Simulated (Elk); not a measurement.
The system is AgI.

```
I Ag
1.0
     0.00000    3.23650    3.23650
     3.23650    0.00000    3.23650
     3.23650    3.23650    0.00000
I Ag
1 1
Cartesian
  4.8548 4.8548 4.8548
  0.0000 0.0000 0.0000
```

Measurements of this composition are mostly on another form, of space group No. 229.

Base run:

| Quantity | Value |
| --- | --- |
| Program | Elk 11.2.3 (patched build) |
| Functional | PBEsol |
| Potentials or basis | APW+lo |
| rgkmax | 8 |
| k mesh | 7 × 7 × 7 |
| Occupations | fermi-dirac, width 0.05 eV |
| Spin | no spin polarisation |

Its results: band gap on the k mesh 1.19 eV, direct.

Problem. The run is repeated on the same cell with these changes: functional from PBEsol to TB-mBJ. What comes out?

Solution. Band gap on the k mesh 2.85 eV, direct.

Caveats: spin-orbit coupling is left out, which moves the levels of the heavy elements; some core charge leaks from the spheres; this is a model potential without an energy functional, so only levels have meaning (some runs).

Wall time of the runs with 2 atoms in the input: PBEsol band structure, 27 s; TB-mBJ band structure, 2.8 min. They ran on 2 threads of Arm Neoverse V1. Launch command: `OMP_NUM_THREADS=2 elk`. The times give a sense of scale, and aren't a controlled comparison. The hosts were shared, so the times are rough.
